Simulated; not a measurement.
# BiClO (P4/nmm): notebook

The runs below take BiClO through relaxation of cell and atoms, with PBEsol, PBEsol+D3(BJ), PBEsol+D3(BJ)-ATM.

Everything below comes from runs of the program. Logs are shortened: lines on timing, memory, paths and dates and some standing lists are left out, and cuts for length are marked.

### Step 1. Starting point

It takes space group P4/nmm (No. 129, tetragonal). The conventional cell has a = 3.886 Å, b = 3.886 Å, c = 7.349 Å, α = 90.00°, β = 90.00°, γ = 90.00°. Bi (site symmetry 4mm) is surrounded by 4 O at 2.31 Å. Around Cl (site symmetry 4mm) lie 5 Bi at 3.06 to 3.50 Å and 4 O at 3.24 Å and 4 Cl at 3.50 Å. O (site symmetry -4m2) has 4 Bi at 2.31 Å as nearest neighbours.

### Step 2. Relaxation of cell and atoms, PBEsol

Contents of input.yaml:

```yaml
crystal:
  lattice:
    - [3.88551, 0.0, 0.0]
    - [0.0, 3.88551, 0.0]
    - [0.0, 0.0, 7.3489]
  atoms:
    - { symbol: Bi, position: [0.0, 0.5, 0.67096] }
    - { symbol: Bi, position: [0.5, 0.0, 0.32904] }
    - { symbol: Cl, position: [0.5, 0.0, 0.8528] }
    - { symbol: Cl, position: [0.0, 0.5, 0.1472] }
    - { symbol: O, position: [0.5, 0.5, 0.5] }
    - { symbol: O, position: [0.0, 0.0, 0.5] }
hamiltonian:
  xc: pbesol
  pseudopotentials: { kind: paw }
kpoints:
  mp_grid: { grid: [7, 7, 4] }
scf:
  occupations: { method: fermi_dirac, width: 0.05 }
output:
  forces: true
  stress: true
  eigenvalues: true
relax:
  f_tol: 0.01
  max_steps: 40
  cell: { stress_tol: 0.05 }
```

Potentials or basis: built-in PAW.

Command:

```console
> dft run input.yaml --threads 2 --pin off --max-ram 5632MiB --backend cpu --events-out ev --progress --plain --runs-dir out
```

The log of the run:

```text
Warning: RAYON_NUM_THREADS=2 ignored (pool sized by the plan → 2); use --threads N
Engine: dft, aarch64-unknown-linux-gnu
Pseudopotentials: kind: paw
Pseudopotential: Bi, paw, valence charge 15, recommended cutoff 420 eV (normal), Bi.paw
Pseudopotential: Cl, paw, valence charge 7, recommended cutoff 420 eV (normal), Cl.paw
Pseudopotential: O, paw, valence charge 6, recommended cutoff 420 eV (normal), O.paw
Functional definition: PBEsol
  exchange = pbesol_x
  correlation = pbesol_c
Crystal: 6 atoms, lattice volume = 110.948 Å³
Basis set: ecut = 420 eV, 2177 PW (Γ), exchange–correlation on 54×54×100 points (8 copies of the dense FFT grid, shifted against one another)
Bands: 34, of which v1, the nominal top of the filled ones, is band 28 counted from 1 (27 counted from 0)
Symmetry: 16 space group operations
Space group: P4/nmm (ITA 129), of the structure as read, at distance tolerance 4.8e-5 Å
k-points: 30 of 196
Non-local potential: Bi, projectors of the file, l = 0: 2, l = 1: 2, l = 2: 2, l = 3: 2
Non-local potential: Cl, projectors of the file, l = 0: 2, l = 1: 2, l = 2: 2
Non-local potential: O, projectors of the file, l = 0: 2, l = 1: 2, l = 2: 1
PAW form: soft (Blöchl's): semilocal exchange-correlation on the pseudo side does not see the compensation charge
PAW frozen core: Bi, regenerated for the run's functional, and the local potential with it (the file was generated under x = pbe(κ = 0.804, μ = 0.2195149727645171), c = pbe(β = 0.06672455060314922))
PAW frozen core: Cl, regenerated for the run's functional, and the local potential with it (the file was generated under x = pbe(κ = 0.804, μ = 0.2195149727645171), c = pbe(β = 0.06672455060314922))
PAW frozen core: O, regenerated for the run's functional, and the local potential with it (the file was generated under x = pbe(κ = 0.804, μ = 0.2195149727645171), c = pbe(β = 0.06672455060314922))
PAW one-centre angular grid: Bi, 590 points (default); XC on 64 Gauss nodes
PAW one-centre angular grid: Cl, 110 points (default); XC on 64 Gauss nodes
PAW one-centre angular grid: O, 110 points (default); XC on 64 Gauss nodes
Initial density: superposition of atomic densities (neutral atoms: chi_scale 0, normalization atom), corrected by the library's trained network
Initial wavefunctions: pseudopotential atomic-orbital guess
Functional: x = pbesol(κ = 0.804, μ = 0.12345679012345678), c = pbesol(β = 0.046)
SCF iter   1: F=—  HF=-27730.075189 eV  |F-HF|=—  |Δ(HF+E_count)|=         —  Δρ=1.14e-2  dr2=1.38e-1  ethr=1.77e-3  ⟨swp⟩=6.7  Hψ=4473  notcnv=0
preconditioner: auto → Resta (q_TF=auto, 2.434 Å⁻¹)  ε∞=3.5  [insulator: Δε(μ)=2.406 eV  Ē_g=16.622 eV  σ=0.050 eV  W_gap=1.00  n_scr=28 (ndim 8)  ℏωp=26.4 eV  f_vac=0.006  D(μ)=0.00/eV (n_scr^D=0)  ε∞_Penn≈3.5]
SCF iter   2: F=—  HF=-27730.046195 eV  |F-HF|=—  |Δ(HF+E_count)|=   2.90e-2  Δρ=4.21e-3  dr2=2.29e-2  ethr=2.47e-4  ⟨swp⟩=2.1  Hψ=1468  notcnv=0  defer=52
SCF iter   3: F=—  HF=-27730.041229 eV  |F-HF|=—  |Δ(HF+E_count)|=   4.97e-3  Δρ=7.90e-4  dr2=6.63e-4  ethr=4.09e-5  ⟨swp⟩=2.0  Hψ=1421  notcnv=0  defer=52
SCF iter   4: F=—  HF=-27730.041188 eV  |F-HF|=—  |Δ(HF+E_count)|=   4.09e-5  Δρ=1.15e-4  dr2=1.06e-5  ethr=1.18e-6  ⟨swp⟩=2.0  Hψ=1398  notcnv=0  defer=52
SCF iter   5: F=—  HF=-27730.041143 eV  |F-HF|=—  |Δ(HF+E_count)|=   4.45e-5  Δρ=2.96e-5  dr2=1.10e-6  ethr=1.89e-8  ⟨swp⟩=2.0  Hψ=1807  notcnv=0  defer=52
SCF iter   6: F=—  HF=-27730.041144 eV  |F-HF|=—  |Δ(HF+E_count)|=   2.33e-7  Δρ=1.01e-5  dr2=1.16e-7  ethr=1.96e-9  ⟨swp⟩=2.6  Hψ=1782  notcnv=0  defer=52
SCF iter   7: F=-27730.041144 eV  HF=-27730.041144 eV  |F-HF|=1.32e-9  |Δ(HF+E_count)|=   5.53e-8  Δρ=2.16e-6  dr2=7.55e-9  ethr=1.79e-10  ⟨swp⟩=9.5  Hψ=4524  notcnv=0
SCF 1 converged in 7 iterations: F = -27730.041144 eV  dr2 = 7.55e-9
relax step   1: F+E_penalty+E_count = -27730.04114366 eV  Δ(F+E_penalty+E_count) = +0.000e0 eV  max|allowed force component| = 9.729e-2 eV/Å  Δτ_max = 0.0000 Å  P = -0.192 GPa  Ω = 110.948 Å³  (7 SCF iters, dr2 threshold 1.00e-7 eV, accepted)
Crystal: 6 atoms, lattice volume = 110.251 Å³
Basis set: ecut = 420 eV, 2153 PW (Γ), exchange–correlation on 54×54×100 points (8 copies of the dense FFT grid, shifted against one another)
Initial density: handed on by an earlier stage of this run
Initial wavefunctions: those handed on with the density
iter 1 solved again at ethr=3.97e-6 eV; its pass at ethr=3.10e-3 eV (dr2=2.23e-3 eV) is discarded
SCF iter   1: F=—  HF=-27730.042677 eV  |F-HF|=—  |Δ(HF+E_count)|=         —  Δρ=1.51e-3  dr2=2.12e-3  ethr=3.97e-6  ⟨swp⟩=2.6  Hψ=4927  notcnv=0
preconditioner: auto → Resta (q_TF=auto, 2.437 Å⁻¹)  ε∞=3.5  [insulator: Δε(μ)=2.519 eV  Ē_g=16.669 eV  σ=0.050 eV  W_gap=1.00  n_scr=28 (ndim 8)  ℏωp=26.5 eV  f_vac=0.007  D(μ)=0.00/eV (n_scr^D=0)  ε∞_Penn≈3.5]
[... 50 lines left out ...]
SCF iter   3: F=—  HF=-27730.042984 eV  |F-HF|=—  |Δ(HF+E_count)|=   8.60e-9  Δρ=6.19e-7  dr2=1.20e-10  ethr=6.55e-12  ⟨swp⟩=2.0  Hψ=1551  notcnv=0
iter 4 did not close the SCF: its close was put off for the readings that it lacked (scf_convergence_deferred on its scf_iter line)
SCF iter   4: F=-27730.042984 eV  HF=-27730.042984 eV  |F-HF|=3.64e-12  |Δ(HF+E_count)|=  9.46e-11  Δρ=1.50e-7  dr2=5.04e-12  ethr=1.00e-12  ⟨swp⟩=1.0  Hψ=1020  notcnv=0
iter 5 did not close the SCF: its close was put off for the readings that it lacked (scf_convergence_deferred on its scf_iter line)
SCF iter   5: F=-27730.042984 eV  HF=-27730.042984 eV  |F-HF|=2.55e-11  |Δ(HF+E_count)|=  7.28e-12  Δρ=2.66e-8  dr2=3.58e-13  ethr=1.00e-12  ⟨swp⟩=1.0  Hψ=1020  notcnv=0
iter 6 did not close the SCF: its close was put off for the readings that it lacked (scf_convergence_deferred on its scf_iter line)
SCF iter   6: F=-27730.042984 eV  HF=-27730.042984 eV  |F-HF|=1.46e-11  |Δ(HF+E_count)|=  1.46e-11  Δρ=6.36e-9  dr2=2.77e-14  ethr=1.00e-12  ⟨swp⟩=1.0  Hψ=1020  notcnv=0
iter 7 did not close the SCF: its close was put off for the readings that it lacked (scf_convergence_deferred on its scf_iter line)
SCF iter   7: F=-27730.042984 eV  HF=-27730.042984 eV  |F-HF|=1.09e-11  |Δ(HF+E_count)|=  1.09e-11  Δρ=1.23e-9  dr2=2.70e-15  ethr=1.00e-12  ⟨swp⟩=1.0  Hψ=1020  notcnv=0
SCF iter   8: F=-27730.042984 eV  HF=-27730.042984 eV  |F-HF|=1.09e-11  |Δ(HF+E_count)|=  2.18e-11  Δρ=3.54e-10  dr2=4.68e-17  ethr=1.00e-12  ⟨swp⟩=1.1  Hψ=2162  notcnv=0
SCF 6 converged in 8 iterations: F = -27730.042984 eV  dr2 = 4.68e-17
relax step   6: F+E_penalty+E_count = -27730.04298379 eV  Δ(F+E_penalty+E_count) = +2.801e-4 eV  max|allowed force component| = 5.558e-3 eV/Å  Δτ_max = 0.0000 Å  P = +0.008 GPa  Ω = 110.766 Å³  stress off target by 4.26e-2 GPa  SCF on the basis re-selected at this cell (its energy is not comparable with the rows above)  (8 SCF iters)
basis re-selected at this cell: Δ(F+E_penalty+E_count) = +2.801e-4 eV, ΔP = -0.004 GPa vs the last step (what re-selecting the basis moved, of the pressure what is left beyond the Pulay correction that the steps carried, after the strain that the cell walked since its last selection, with what the two solves' SCF thresholds leave and, on support functions, any second-order correction that the steps lacked; it is no measure of the basis error at this ecutwfc). This SCF's stress stands 4.26e-2 GPa from its target on what of the cell is left free (relax.cell.stress_tol is 5.00e-2 GPa) and its largest allowed force component is 5.56e-3 eV/Å (relax.f_tol is 1.00e-2 eV/Å): within both
SCF converged after 8 iterations
Free energy (F): -27730.042984 eV
Harris-Foulkes:  -27730.042984 eV  (|F-HF|=1.09e-11)
Internal energy: -27730.042984 eV  (E = F + TS)
E sigma→0 (E₀):  -27730.042984 eV
Fermi energy:    9.166454 eV
--- Per-component energies (eV) ---
  E_band       = -199.399955
  E_kinetic    = 1273.422135
  E_local      = -4734.262641  (includes V_loc(G=0)·N_el)
  E_nonlocal   = 1287.492333
  E_hartree    = 1667.917990
  E_xc         = -660.547489
  E_vxc        = -720.703408  (∫ρ·V_xc dr)
  E_paw        = -22606.837206  (= ΣΔE_a)
  E_vpaw       = -641.188575  (= ΣTr[D̂ρ^β])
  E_aug_tail   = 0.004223  (compensation charges beyond the density's cutoff)
  E_ewald      = -3957.639271
  E_core_change = 0.406944  (= ΣΔE_core)
  E_smearing   = -0.000000  (= −TS)
  E_closure    = 0.000000  (closes the sum)
  Σ components = -27730.042984   (vs F -27730.042984, Δ=0.00e0)
--- Forces (eV/Å), atoms counted from 1 ---
  atom   1  Bi     0.00000000     0.00000000    -0.00555792
  atom   2  Bi     0.00000000     0.00000000     0.00555792
  atom   3  Cl     0.00000000     0.00000000     0.00177771
  atom   4  Cl     0.00000000     0.00000000    -0.00177771
  atom   5  O      0.00000000     0.00000000     0.00000000
  atom   6  O      0.00000000     0.00000000    -0.00000000
  max |Σ_I F_I| component: 2.78e-17 eV/Å
--- Stress (GPa, compression-positive) ---
       -0.009141       0.000000       0.000000
        0.000000      -0.009141       0.000000
        0.000000       0.000000       0.042624
  P = ⅓ Tr σ = 0.0081 GPa (0.081 kbar)
--- Band table (eV; the first three rows and the last of 30) ---
  k-point 0: bands = ["-14.0218", "-13.8113", "-13.8101", "-13.8101", "-13.7956", "-13.7605", "-13.7480", "-13.7365", "-13.7365", "-13.7204", "-10.5602", "-7.8932", "-5.9185", "-5.6255", "-1.4750", "1.0991", "3.2899", "3.2899", "5.7952", "6.1702", "6.2938", "6.2938", "6.3532", "6.3532", "6.7386", "6.7386", "6.8578", "7.0392", "10.8908", "11.5746", "13.1630", "13.1630", "14.9252", "15.0778"]
  k-point 1: bands = ["-14.0218", "-13.8113", "-13.8100", "-13.8100", "-13.7954", "-13.7606", "-13.7480", "-13.7366", "-13.7366", "-13.7205", "-10.5578", "-7.8933", "-6.0525", "-5.4867", "-1.4175", "0.9723", "3.3064", "3.3064", "5.6688", "5.9847", "5.9847", "6.1692", "6.5420", "6.5420", "6.8635", "6.8635", "7.1010", "7.2794", "10.6209", "11.1919", "13.1679", "13.1679", "15.0018", "15.0018"]
  k-point 2: bands = ["-14.0218", "-13.8114", "-13.8098", "-13.8098", "-13.7952", "-13.7607", "-13.7480", "-13.7368", "-13.7368", "-13.7205", "-10.5553", "-7.8933", "-6.1396", "-5.3951", "-1.3543", "0.8426", "3.3239", "3.3239", "5.5698", "5.8358", "5.8358", "6.1685", "6.5721", "6.5721", "6.9866", "6.9866", "7.4291", "7.4529", "10.3649", "10.7832", "13.1737", "13.1737", "14.9258", "14.9258"]
  k-point 29: bands = ["-14.0056", "-13.9971", "-13.7879", "-13.7857", "-13.7382", "-13.7374", "-13.7361", "-13.7357", "-13.7351", "-13.7318", "-8.8468", "-8.6904", "-5.3070", "-5.2685", "-1.9836", "-1.8205", "3.0907", "3.2337", "4.5970", "5.2726", "5.4132", "5.7442", "5.9013", "6.0554", "6.5523", "6.6647", "7.0536", "7.1827", "11.9821", "12.4661", "13.7122", "14.0154", "14.3828", "14.4931"]
--- Relaxed structure (5 steps of the walk, 4 accepted, 1 SCFs on fresh bases) ---
  F+E_penalty+E_count = -27730.04298379 eV   max|allowed force component| = 5.558e-3 eV/Å   (the final SCF, on the basis selected at the relaxed cell)
  cell:  # Å, volume = 110.7664 Å³
    - [3.8804314423478736, -5.840010811508825e-35, 0.0]
    - [-5.840010811508825e-35, 3.8804314423478736, 0.0]
    - [0.0, 0.0, 7.356108305693837]
  atoms:
    - { symbol: Bi, position: [7.099437165081645e-37, 0.5, 0.6714748196384289] }
    - { symbol: Bi, position: [0.5, 1.936210135931359e-37, 0.32852518036157097] }
    - { symbol: Cl, position: [0.5, 2.904315203897045e-37, 0.8505824148857747] }
    - { symbol: Cl, position: [6.131332097115959e-36, 0.5, 0.14941758511422534] }
    - { symbol: O, position: [0.5, 0.5, 0.5] }
    - { symbol: O, position: [-7.034896827217258e-36, -7.74484054372542e-37, 0.5] }
```

Run time: 21 s. Hardware: 2 threads of Arm Neoverse V1, shared host; peak memory 0.43 GiB.

What came out:

```yaml
Free_energy: -27730.0430 eV
Relaxed_volume: 18.46 Å³/atom
Relaxed_cell: a = 3.880 Å, b = 3.880 Å, c = 7.356 Å, α = 90.00°, β = 90.00°, γ = 90.00°
Space_group_after_relaxing_to_0.05_Å: P4/nmm (No. 129)
Energy_gained_by_relaxing: 0.3 meV/atom
Ionic_steps: 5
Pressure_after_relaxing: 0.0 GPa
Largest_force_after_relaxing: 0.006 eV/Å
Band_gap_on_the_k_mesh: 2.52 eV, indirect (least direct gap 2.91 eV)
```

Forces on the atoms (eV/Å):
```
Bi   0.000  0.000 -0.006
Bi   0.000  0.000  0.006
Cl   0.000  0.000  0.002
Cl   0.000  0.000 -0.002
O    0.000  0.000  0.000
O    0.000  0.000  0.000
```

The path:
```
step  energy change (eV)  largest force (eV/Å)  volume (Å³)
   1              0.0000                0.0973       110.95
   2             -0.0021                0.0176       110.70
   3             -0.0022                0.0068       110.71
   4             -0.0021                0.0056       110.77
   5             -0.0018                0.0056       110.77
```

Final structure:
```xyz
6
Lattice="3.8804 0.0000 0.0000 0.0000 3.8804 0.0000 0.0000 0.0000 7.3561" Properties=species:S:1:pos:R:3 pbc="T T T"
Bi    0.0000    1.9402    4.9394
Bi    1.9402    0.0000    2.4167
Cl    1.9402    0.0000    6.2570
Cl    0.0000    1.9402    1.0991
O     1.9402    1.9402    3.6781
O     0.0000    0.0000    3.6781
```

Caveat: odd divisions of the mesh miss points on the zone boundary, where band edges often lie, so the gap on the mesh can be too wide; the plane-wave basis is chosen anew once the cell has moved, so the energies of steps on either side of that aren't comparable; spin-orbit coupling is left out, which as a rule narrows the gap of such compounds by several tenths of an eV; the PAW data sets come from PBE, with cores solved anew for the run's functional, which leaves a small shift of forces and pressure.

### Step 3. Relaxation of cell and atoms, PBEsol+D3(BJ)

input.yaml, as its differences from that of step 2:

```diff
@@ -15,2 +15,3 @@
   pseudopotentials: { kind: paw }
+  dispersion: d3bj
 kpoints:
```

Potentials or basis: built-in PAW.

Command:

```console
> dft run input.yaml --threads 2 --pin off --max-ram 5632MiB --backend cpu --events-out ev --progress --plain --runs-dir out
```

The log of the run:

```text
Warning: RAYON_NUM_THREADS=2 ignored (pool sized by the plan → 2); use --threads N
Engine: dft, aarch64-unknown-linux-gnu
Pseudopotentials: kind: paw
Pseudopotential: Bi, paw, valence charge 15, recommended cutoff 420 eV (normal), Bi.paw
Pseudopotential: Cl, paw, valence charge 7, recommended cutoff 420 eV (normal), Cl.paw
Pseudopotential: O, paw, valence charge 6, recommended cutoff 420 eV (normal), O.paw
Functional definition: PBEsol
  exchange = pbesol_x
  correlation = pbesol_c
Crystal: 6 atoms, lattice volume = 110.948 Å³
Basis set: ecut = 420 eV, 2177 PW (Γ), exchange–correlation on 54×54×100 points (8 copies of the dense FFT grid, shifted against one another)
Bands: 34, of which v1, the nominal top of the filled ones, is band 28 counted from 1 (27 counted from 0)
[... 165 lines left out ...]
  k-point 2: bands = ["-13.3192", "-13.0968", "-13.0901", "-13.0901", "-13.0730", "-13.0367", "-13.0283", "-13.0136", "-13.0136", "-12.9999", "-9.9601", "-7.2026", "-5.7502", "-4.7923", "-0.6356", "1.4913", "3.9495", "3.9495", "5.9870", "6.2627", "6.2627", "6.8313", "7.2444", "7.2444", "7.6374", "7.6374", "8.0650", "8.2408", "11.1255", "11.5937", "13.9640", "13.9640", "15.6588", "15.6588"]
  k-point 29: bands = ["-13.3002", "-13.2912", "-13.0710", "-13.0691", "-13.0163", "-13.0156", "-13.0154", "-13.0107", "-13.0107", "-13.0103", "-8.1882", "-8.0254", "-4.7995", "-4.7473", "-1.3368", "-1.1712", "3.6046", "3.7062", "5.2036", "5.8999", "6.0491", "6.2234", "6.5697", "6.5972", "7.0425", "7.1968", "7.7527", "7.8810", "12.7596", "13.2573", "14.6057", "14.9067", "15.2153", "15.3284"]
--- Relaxed structure (6 steps of the walk, 6 accepted, 2 SCFs on fresh bases) ---
  F+E_penalty+E_count = -27731.62439040 eV   max|allowed force component| = 3.842e-3 eV/Å   (the final SCF, on the basis selected at the relaxed cell)
  cell:  # Å, volume = 106.1061 Å³
    - [3.860023310506892, -2.5428380408444677e-34, 0.0]
    - [-2.5428380408444677e-34, 3.8600233105068917, 0.0]
    - [0.0, 0.0, 7.121317702010419]
  atoms:
    - { symbol: Bi, position: [6.789643543332621e-35, 0.5000000000000001, 0.6768621126622522] }
    - { symbol: Bi, position: [0.5, 2.065290811660109e-36, 0.32313788733774784] }
    - { symbol: Cl, position: [0.5, 2.065290811660109e-36, 0.8576860050436425] }
    - { symbol: Cl, position: [5.163227029150283e-36, 0.5000000000000001, 0.14231399495635752] }
    - { symbol: O, position: [0.5, 0.5000000000000001, 0.5] }
    - { symbol: O, position: [-5.756998137502563e-35, 2.8397748660326542e-36, 0.5] }
```

It took 29 s on 2 threads of Arm Neoverse V1, shared host; peak memory 0.43 GiB.

What came out:

```
Free energy                            : -27731.6244 eV
Relaxed volume                         : 17.68 Å³/atom
Relaxed cell                           : a = 3.860 Å, b = 3.860 Å, c = 7.121 Å, α = 90.00°, β = 90.00°, γ = 90.00°
Space group after relaxing (to 0.05 Å) : P4/nmm (No. 129)
Energy gained by relaxing              : 6.9 meV/atom
Ionic steps                            : 8
Pressure after relaxing                : 0.0 GPa
Largest force after relaxing           : 0.004 eV/Å
Band gap on the k mesh                 : 2.61 eV, indirect (least direct gap 2.88 eV)
```

Forces on the atoms (eV/Å):
```
Bi   0.000  0.000 -0.002
Bi   0.000  0.000  0.002
Cl   0.000  0.000 -0.004
Cl   0.000  0.000  0.004
O    0.000  0.000  0.000
O    0.000  0.000  0.000
```

The path:
```
step  energy change (eV)  largest force (eV/Å)  volume (Å³)
   1              0.0000                0.1075       110.95
   2             -0.0254                0.2919       104.95
   3             -0.0441                0.0887       106.73
   4             -0.0462                0.0171       106.66
   5             -0.0475                0.0067       106.26
   6             -0.0414                0.0065       106.26
   7             -0.0417                0.0039       106.11
   8             -0.0415                0.0038       106.11
```

Final structure:
```
Bi Cl O
1.0
     3.86002    0.00000    0.00000
     0.00000    3.86002    0.00000
     0.00000    0.00000    7.12132
Bi Cl O
2 2 2
Direct
  0.00000 0.50000 0.67686
  0.50000 0.00000 0.32314
  0.50000 0.00000 0.85769
  0.00000 0.50000 0.14231
  0.50000 0.50000 0.50000
  0.00000 0.00000 0.50000
```

Levels at points of the mesh, in eV from the valence-band top:
```
            k point  band 26  band 27  band 28  band 29  band 30  band 31
 (0.00, 0.00, 0.00)    -1.13    -1.13    -0.73     3.30     3.99     5.38
(0.00, 0.00, -0.50)    -0.88    -0.45    -0.27     2.61     3.08     5.45
```

Caveat: odd divisions of the mesh miss points on the zone boundary, where band edges often lie, so the gap on the mesh can be too wide; the plane-wave basis is chosen anew once the cell has moved, so the energies of steps on either side of that aren't comparable; spin-orbit coupling is left out, which as a rule narrows the gap of such compounds by several tenths of an eV; the PAW data sets come from PBE, with cores solved anew for the run's functional, which leaves a small shift of forces and pressure.

(Part 1 of 2 ends here.)
